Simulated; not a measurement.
## PtS under changes of volume

One of the cells (18.672 Å³/atom); the others are scaled copies at fixed shape and fractional positions:

```xyz
4
Lattice="3.4945 0.0000 0.0000 0.0000 3.4945 0.0000 0.0000 0.0000 6.1163" Properties=species:S:1:pos:R:3 pbc="T T T"
Pt    0.0000    1.7472    0.0000
Pt    1.7472    0.0000    3.0581
S     0.0000    0.0000    1.5291
S     0.0000    0.0000    4.5872
```

The cell comes from a database or a generator and needn't be the stable form of this composition.

```yaml
Program: an electronic-structure code
Functional: PBE
Potentials_or_basis: all-electron LAPW, scalar-relativistic
Cutoff: 306 eV (chosen from the basis error)
Basis_error_allowed: 0.001 eV/atom
k_mesh: 8 × 8 × 5
Occupations: fermi-dirac, width 0.05 eV
Spin: no spin polarisation
```

```csv
volume (Å³/atom),energy over the lowest point (meV/atom),pressure (GPa),gap on the mesh (eV)
17.552,57.29,13.7,0.79
17.925,30.37,9.5,0.68
18.298,12.50,5.9,0.58
18.672,?,?,?
19.045,0.00,-0.3,0.40
19.419,3.67,-2.8,0.32
19.792,12.96,-5.1,0.24
```

Q: What does the run at 18.672 Å³/atom give?

A: Energy over the lowest point 2.68 meV/atom; pressure 2.6 GPa; gap on the mesh 0.49 eV.

Worked out: A Birch-Murnaghan fit of order 3 (a polynomial in V^(-2/3)) to the other rows has its minimum at 19.01 Å³/atom with B0 = V·E''(V) = 140 GPa and B' = 5.1 at fixed shape and positions, which overstates the stiffness. It gives 2.67 meV/atom at 18.672 Å³/atom, against the run's 2.68, and -dE/dV = 2.6 GPa, against 2.6. A straight line through the other rows of the gap, of slope -4.55 eV per unit of ln V (its deformation potential), gives 0.50 eV, against the run's 0.49.

Energies are extrapolated to zero smearing.

Caveats: spin-orbit coupling is left out, which moves the levels of the heavy elements; an odd mesh through Γ misses points on the zone boundary, where band edges often lie.

Time and hardware: 7 timed runs behind this (PBE single point; inputs of 4 atoms) took 29 to 33 s of wall time each (median 30 s), on 2 threads of Arm Neoverse V2. Launch command: `dft run input.yaml --threads 2 --pin off --max-ram 6144MiB --backend cpu --events-out ev --progress --plain --runs-dir out`. The hosts were shared, and the program was a development build.
